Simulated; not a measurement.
**One relaxed cell of Li$_{3}$PO$_{4}$ at several levels**

A database entry relaxed whole under r2SCAN at zero pressure (Pmn2_1, No. 31):

```
Li P O
1.0
     6.08323    0.00000    0.00000
     0.00000    5.21145    0.00000
     0.00000    0.00000    4.82882
Li P O
6 2 8
Direct
  0.24722 0.32723 0.99090
  0.25278 0.67277 0.49090
  0.75278 0.32723 0.99090
  0.74722 0.67277 0.49090
  0.50000 0.84186 0.98994
  0.00000 0.15814 0.48994
  0.00000 0.82533 0.99887
  0.50000 0.17467 0.49887
  0.20831 0.68639 0.89249
  0.29169 0.31361 0.39249
  0.79169 0.68639 0.89249
  0.70831 0.31361 0.39249
  0.00000 0.10647 0.89707
  0.50000 0.89353 0.39707
  0.50000 0.18018 0.81844
  0.00000 0.81982 0.31844
```

Its volume is 9.57 Å³ an atom, -1.6 % against the entry's 9.72, a cell as deposited in COD (1967).

Single points on this cell with plane-wave PAW DFT (r2SCAN 500 eV, hybrids 420 eV; fermi-dirac occupations of width 0.020 eV; no moments): r2SCAN on a 4×6×6 Γ-centred mesh; HSE06 on a 2×4×4 Γ-centred mesh; PBE0 on a 2×4×4 Γ-centred mesh.

How do gap, pressure and charges move from level to level?

The runs give:

| level | gap (eV), or kind | pressure (GPa) | Bader charge of Li (e) | Bader charge of P (e) | Bader charge of O (e) |
| --- | --- | --- | --- | --- | --- |
| r2SCAN | 6.84 | 0.0 | +0.90 | +3.87 | -1.64 |
| HSE06 | 8.02 | -0.3 | +0.90 | +3.86 | -1.64 |
| PBE0 | 8.77 | -0.4 | +0.90 | +3.86 | -1.64 |

Under r2SCAN the gap is 6.84 eV, over mesh and band path. HSE06 moves it by +1.18 eV and PBE0 by +1.93 eV; PBE0 keeps its exact exchange at long range, which widens the gap over HSE06's by 0.75 eV on their common mesh.

Caveats: the relaxation kept the start's symmetry; HSE06 is read on its mesh and at the zone's corners, PBE0 on its mesh alone; hybrid pressures are good to a few tenths of a GPa; pressure is positive in compression.

Time and hardware: 4 timed runs behind this (inputs of 16 atoms) took 57 s to 1.7 min of wall time each, on 6 threads of Intel Xeon Platinum 8488C (Sapphire Rapids). Launch command: `dft run input.yaml --threads 6 --pin off --max-ram 14336MiB --backend cpu --events-out ev --progress --plain --runs-dir out`. The hosts were shared, and the program was a development build.
